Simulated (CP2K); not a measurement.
## BP: one setting at a time in CP2K

Simulated with CP2K 2026.2. This is a test of settings. The cell began as a database structure and was relaxed with r2SCAN in plane waves (unnamed code). All runs are without spin polarisation.

It is hexagonal, P6_3mc (No. 186); conventional cell a = 3.191 Å, c = 5.295 Å, 11.67 Å³ an atom. B has 4 P at 1.96–1.98 Å; P has 4 B at 1.96–1.98 Å.

The base run uses PBE in the DZVP-MOLOPT-SR basis.

```
&GLOBAL
 PROJECT run
 RUN_TYPE ENERGY_FORCE
 PRINT_LEVEL LOW
&END GLOBAL
&FORCE_EVAL
 METHOD QS
 STRESS_TENSOR ANALYTICAL
 &DFT
  BASIS_SET_FILE_NAME BASIS_MOLOPT
  POTENTIAL_FILE_NAME GTH_POTENTIALS
  &QS
   EXTRAPOLATION USE_GUESS
  &END QS
  &MGRID
   CUTOFF 350
   REL_CUTOFF 50
  &END MGRID
  &XC
   &XC_FUNCTIONAL PBE
   &END XC_FUNCTIONAL
  &END XC
  &KPOINTS
   SCHEME MONKHORST-PACK 5 5 5
   SYMMETRY F
   FULL_GRID F
  &END KPOINTS
  &SCF
   ADDED_MOS 10
   EPS_SCF 1e-6
   MAX_SCF 80
   &DIAGONALIZATION
   &END DIAGONALIZATION
   &MIXING
    METHOD BROYDEN_MIXING
    ALPHA 0.3
   &END MIXING
   &SMEAR
    METHOD FERMI_DIRAC
    ELECTRONIC_TEMPERATURE [K] 232
   &END SMEAR
   &PRINT
    &ITERATION_INFO
    &END ITERATION_INFO
   &END PRINT
  &END SCF
  &PRINT
   &BAND_STRUCTURE
    FILE_NAME bands.bs
    ADDED_MOS 6
    &KPOINT_SET
     UNITS B_VECTOR
     SPECIAL_POINT 0.00000000 0.00000000 0.00000000
     NPOINTS 0
    &END KPOINT_SET
    &KPOINT_SET
     UNITS B_VECTOR
     SPECIAL_POINT 0.50000000 0.00000000 0.00000000
     NPOINTS 0
    &END KPOINT_SET
    &KPOINT_SET
     UNITS B_VECTOR
     SPECIAL_POINT 0.33333333 0.33333333 0.00000000
     NPOINTS 0
    &END KPOINT_SET
    &KPOINT_SET
     UNITS B_VECTOR
     SPECIAL_POINT 0.00000000 0.00000000 0.50000000
     NPOINTS 0
    &END KPOINT_SET
    &KPOINT_SET
     UNITS B_VECTOR
     SPECIAL_POINT 0.50000000 0.00000000 0.50000000
     NPOINTS 0
    &END KPOINT_SET
    &KPOINT_SET
     UNITS B_VECTOR
     SPECIAL_POINT 0.33333333 0.33333333 0.50000000
     NPOINTS 0
    &END KPOINT_SET
   &END BAND_STRUCTURE
  &END PRINT
 &END DFT
 &SUBSYS
  &CELL
   A 3.19081627 0.00000000 0.00000000
   B -1.59540813 2.76332795 0.00000000
   C 0.00000000 -0.00000000 5.29536573
  &END CELL
  &COORD
   SCALED
   B 0.66666667 0.33333333 0.50043020
   B 0.33333333 0.66666667 0.00043020
   P 0.66666667 0.33333333 0.87456980
   P 0.33333333 0.66666667 0.37456980
  &END COORD
  &KIND B
   BASIS_SET DZVP-MOLOPT-SR-GTH
   POTENTIAL GTH-PBE
  &END KIND
  &KIND P
   BASIS_SET DZVP-MOLOPT-SR-GTH
   POTENTIAL GTH-PBE
  &END KIND
 &END SUBSYS
 &PRINT
  &STRESS_TENSOR
  &END STRESS_TENSOR
  &FORCES
  &END FORCES
 &END PRINT
&END FORCE_EVAL
```

Command: `cp2k.psmp -i run.inp`. It took 12 s on 2 threads of Arm Neoverse V1, with other jobs on the host, peak memory 0.23 GiB.

It converged with a gap of 1.10 eV and a pressure of 1.56 GPa (positive in compression). Pressures on CP2K's grid carry noise of some tenths of a GPa.

Each further run moved one setting: XC_FUNCTIONAL (functional, with the PBE potentials kept); KPOINTS (Monkhorst-Pack mesh); CUTOFF (density grid cutoff in Ry); ALPHA (mixing weight). Changes are from the base run, which isn't itself converged in every setting; energies of another Hamiltonian, functional, basis or charge aren't compared, and those at a high electronic temperature are mostly its entropy term. CP2K's gap is over the listed points.

```
                      setting  how it ended  gap change (eV)  energy change (meV/atom)  pressure change (GPa)  time (s)
         XC_FUNCTIONAL = PADE     converged            -0.24                         –                  -1.19        13
              KPOINTS = 3x3x3     converged            -0.03                     159.8                   1.96       8.8
                 CUTOFF = 280     converged             0.00                       0.0                   0.00        12
                 CUTOFF = 120     converged             0.00                      -0.4                   0.01        12
                 ALPHA = 0.05     converged             0.00                       0.0                   0.00        16
CUTOFF = 60 (poor on purpose)     converged             0.00                       0.6                  -0.08        11
```

CUTOFF = 280 changes nothing that matters here. CUTOFF = 120 changes nothing that matters here. ALPHA = 0.05 changes nothing that matters here. CUTOFF = 60 changes nothing that matters here.
